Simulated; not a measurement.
## Formation energy of LaThCN

The computed numbers are results of LDA, scalar-relativistic (no spin polarisation) in a plane-wave PAW code at 420 eV, 10×10×10 k-mesh, Gaussian smearing of 0.05 eV. The datasets are the program's generated set soft_2.

The chain of runs began from a structure of the Materials Project database, expanded in volume; all values here are this work's own. Such entries can be computed or ordered models and not known phases.

The structure is trigonal, space group R3m (No. 160). The conventional cell has a = 3.716 Å, b = 3.716 Å, c = 18.112 Å, α = 90.00°, β = 90.00°, γ = 120.00°. Around C (site symmetry 3m) lie 3 Th at 2.57 Å and 3 La at 2.69 Å. La (site symmetry 3m) is surrounded by 3 C at 2.69 Å and 3 N at 2.70 Å. Around N (site symmetry 3m) lie 3 Th at 2.53 Å and 3 La at 2.70 Å. Around Th (site symmetry 3m) lie 3 N at 2.53 Å and 3 C at 2.57 Å. (Neighbours are counted to 15 % beyond the shortest distance.)

The elements were computed in their standard states (gases as isolated molecules) with the same datasets, cutoff and functional (metals past bismuth relaxed, though not below 94.5 % of their measured volumes, the rest of the way estimated from pressure and bulk modulus). Absolute energies hang on the potentials; compare differences alone.

Energy of the relaxed cell (4 atoms, smearing extrapolated to zero): -19568.530 eV. Elements, in eV/atom: C -242.984, La -6076.148, N -373.576, Th -12872.385.

Question: What is the formation energy?

Answer: [-19568.530 − (1 × -242.984 + 1 × -6076.148 + 1 × -373.576 + 1 × -12872.385)] / 4 = -0.86 eV/atom, or -83 kJ per mole of atoms.

The value is for 0 K, without zero-point energy and without any correction for the binding of gas molecules. The functional's error in the binding of N₂ enters directly. A negative value shows stability against the elements alone, not against other compounds or structures.

These numbers lack spin–orbit coupling.

Run time: the LDA single point behind this (4 atoms in its input) took 35 s on 4 threads (processor not recorded). Launch command: `dft run input.yaml --threads 4 --pin off --max-ram 4096MiB --backend cpu --events-out ev --progress --plain --runs-dir out`. The program was a development build.
